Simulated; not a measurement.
TiO: the effect of exact exchange

The system is TiO.

```
CELL_PARAMETERS angstrom
3.03100 0.00000 0.00000
-1.51550 2.62492 0.00000
0.00000 0.00000 3.23770
ATOMIC_POSITIONS crystal
Ti 0.63774 0.28889 0.06800
O 0.02892 0.04445 0.43200
```

The cell isn't the ideal one: all Ti atoms moved 0.5 Å in one direction.

Alike in all runs:

* Program: an electronic-structure code
* Task: single point
* Functional: HSE06 form with a typed share of exact exchange
* Potentials or basis: built-in PAW
* Cutoff: 420 eV (not typed: the program's choice for these potentials)
* k mesh: 5 × 5 × 4
* Occupations: fermi-dirac, width 0.05 eV
* Spin: no spin polarisation

| exact exchange | gap on the mesh (eV) | pressure (GPa) | largest force (eV/Å) |
| --- | --- | --- | --- |
| 0.05 | none | -20.2 | 1.37 |
| 0.1 | none | -21.4 | 1.42 |
| 0.15 | 0.10 | -22.5 | 1.43 |
| 0.2 | 0.29 | -23.5 | 1.42 |
| 0.25 | 0.47 | -24.6 | 1.40 |
| 0.3 | 0.66 | -25.6 | 1.38 |
| 0.4 | 1.05 | -27.6 | 1.30 |
| 0.5 | ? | ? | ? |

**Question.** What does the run with exact exchange 0.5 give?

**Answer.** gap on the mesh 1.45 eV; pressure -29.4 GPa; largest force 1.21 eV/Å.

Worked out: A straight line through the other rows of the pressure, of slope -21 GPa per unit of exact exchange, extrapolates to -29.8 GPa, against the run's -29.4. A parabola through the other rows of the largest force, of slope -1.65 eV/Å per unit of exact exchange there, extrapolates to 1.16 eV/Å, against the run's 1.21.

Caveats: all runs use coarse meshes; the PAW data sets come from PBE, with cores solved anew for the run's functional, which leaves a small shift of forces and pressure; forces of over 1 eV/Å show positions far from the minimum, so gaps and moduli don't describe the material at rest; the thresholds are loose for stress; odd divisions of the mesh miss points on the zone boundary, where band edges often lie, so the gap on the mesh can be too wide (some runs); the pressure on the cell as given is tens of GPa (some runs).

A k mesh can miss the band edges.

A gap of «none» marks a metal or a gap under the smearing width.

Time and hardware: 8 timed runs behind this (inputs of 2 atoms) needed 15 to 30 s of wall time each (median 21 s), on one NVIDIA H100 GPU, with 2 threads of AMD EPYC 7R13 (Zen 3). The hosts were shared, so the times are rough. The program was a development build.
